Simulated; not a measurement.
What does this script print? It uses the DFT code, driven from Python.

Script `lattice_tiru.py`:
```python
"""Relaxed cell of TiRu under several functionals."""

import dft as az
import numpy as np

def edges_and_angles(cell):
    cell = np.asarray(cell)
    a, b, c = np.linalg.norm(cell, axis=1)
    cosines = cell[1] @ cell[2] / (b * c), cell[0] @ cell[2] / (a * c), cell[0] @ cell[1] / (a * b)
    return (a, b, c, *np.degrees(np.arccos(cosines)))

lattice = az.Lattice.of(
    (3.067, 0.0, 0.0),
    (0.0, 3.067, 0.0),
    (0.0, 0.0, 3.067),
)
sites = [
    ("Ti", (0.5, 0.5, 0.5)),
    ("Ru", (0.0, 0.0, 0.0)),
]
crystal = az.Crystal(lattice=lattice)
for symbol, position in sites:
    crystal = crystal.atom(symbol, position)

calculation = (
    crystal.calculation()
    .basis(18 * az.Ha)
    .kpoints(8, 8, 8)
    .occupations("Gaussian", width=0.1)
    .relax(cell=True, max_steps=100)
)

levels = [("pbesol", "d3bj"), ("lda", "none"), ("pbesol", "none")]
print("level            a       b       c    alpha   beta  gamma  V/atom  steps")
for name, dispersion in levels:
    seen = []
    run = calculation.functional(name, dispersion=dispersion).session().plan()
    out = run.execute(on_event=lambda e: seen.append(e) if e["event"] == "relax_step" else None)
    cell = out.lattice.cell_ang
    label = name if dispersion == "none" else f"{name}+{dispersion}"
    print("{:13s} {:7.4f} {:7.4f} {:7.4f} {:6.2f} {:6.2f} {:6.2f}".format(label, *edges_and_angles(cell)), f"{abs(np.linalg.det(cell)) / len(out.lattice.sites):7.3f} {len(seen):5d}")
```

`python lattice_tiru.py` gives:
```text
level            a       b       c    alpha   beta  gamma  V/atom  steps
pbesol+d3bj    3.0129  3.0129  3.0129  90.00  90.00  90.00  13.674     5
lda            3.0195  3.0195  3.0195  90.00  90.00  90.00  13.765     5
pbesol         3.0450  3.0450  3.0450  90.00  90.00  90.00  14.117     5
```

From smallest to largest: PBEsol+D3BJ (13.67 Å³ an atom, -5.2 % against the start), LDA (13.76 Å³ an atom, -4.6 % against the start) and PBEsol (14.12 Å³ an atom, -2.1 % against the start). The spread is 3.2 % in volume.

What to keep in mind:
- The run is spin-unpolarised.
- Forces vanish by symmetry, so the ions can't move, and the end may be a saddle.
- Dispersion corrections can be off by several per cent in the lattices of metals, and by several GPa in the pressure at a fixed cell.
- For a metal this k-point mesh is coarse: on a finer one energies can move by several to tens of meV an atom and pressures by half a GPa or more, differences at one mesh by less.
- The structure is a deposited one; some such entries were measured under pressure or heat, so a shift against it needn't be the functional's error alone.
- The whole script took 16 s on 1 thread of Arm Neoverse V2 (shared host), peak memory 0.4 GiB.

(Lines on the test bed's own set-up are left out of the output.)
